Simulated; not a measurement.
Level of theory: DFT, PBE, scalar-relativistic, no spin polarisation; plane waves to 420 eV with PAW datasets, Γ-centred 10×10×6 mesh, 0.05 eV Gaussian smearing. The datasets are the program's generated set soft_2.

A compound XP2 has these computed properties.

```
Space group                                           : Cmc2_1 (No. 36)
Conventional cell                                     : a = 3.187 Å, b = 11.220 Å, c = 5.001 Å, α = 90.00°, β = 90.00°, γ = 90.00°
Volume                                                : 14.90 Å³/atom
Band gap                                              : zero (metallic)
Density of states at the Fermi level                  : 0.19 states/(eV·atom)
Bader charges                                         : P -0.54, -0.41; X 0.95 e
Formation energy from the elements (0 K, uncorrected) : -0.41 eV/atom
Bulk modulus (Birch–Murnaghan)                        : 186 GPa
Pressure derivative B0′                               : 4.3
```

Sites: P on 4a, P on 4a, X on 4a.

Problem. Which element is X?
A. Ta
B. Hf
C. Os
D. W

Solution. D. X is W, so the compound is WP2.

The chain of runs began from a cell as deposited in COD, expanded in volume.

Scalar-relativistic only: spin–orbit splittings of the heavy atoms' levels are missing.

Wall times with 6 atoms in the input, where recorded: PBE fixed-volume relaxation (7 runs), 42 to 68 s each; PBE single point, 72 s. They ran on 4 threads of Arm Neoverse V1. The times give a sense of scale, and aren't a controlled comparison. The hosts were shared, and the program was a development build.
